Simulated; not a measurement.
The system is AsP.

```
As P
1.0
     1.84263    1.06384    3.32627
    -1.84263    1.06384    3.32627
     0.00000   -2.12769    3.32627
As P
1 1
Direct
  0.77252 0.77252 0.77252
  0.22748 0.22748 0.22748
```

The cell comes from a database or a generator and needn't be the stable form of this composition.

Base run:

- Program: an electronic-structure code
- Functional: HSE06 form with a typed share of exact exchange
- Potentials or basis: built-in PAW
- Cutoff: 420 eV (not typed: the program's choice for these potentials)
- k mesh: 5 × 5 × 5
- Occupations: fermi-dirac, width 0.05 eV
- Spin: no spin polarisation

Its results: band gap on the k mesh 0.51 eV, indirect (least direct gap 1.04 eV); pressure -3.5 GPa; largest force 0.531 eV/Å.

Q: The run is repeated on the same cell with these changes: screening (1/å) from 0.15 to 0.2; share of exact exchange from 0.25 to 0.5. What comes out?

A: Band gap on the k mesh 0.73 eV, indirect (least direct gap 1.22 eV); pressure -6.1 GPa; largest force 0.814 eV/Å.

Caveats: odd divisions of the mesh miss points on the zone boundary, where band edges often lie, so the gap on the mesh can be too wide; the PAW data sets come from PBE, with cores solved anew for the run's functional, which leaves a small shift of forces and pressure; the thresholds are loose for stress.

A k mesh can miss the band edges.

Time and hardware: of two timed runs behind this (inputs of 2 atoms), the shorter took 10 s of wall time and the longer 12 s, on 2 threads of Intel Xeon 6975P-C (Granite Rapids). Launch command: `dft run input.yaml --threads 2 --pin off --max-ram 5632MiB --backend cpu --events-out ev --progress --plain --runs-dir out`. The hosts were shared, and the program was a development build.
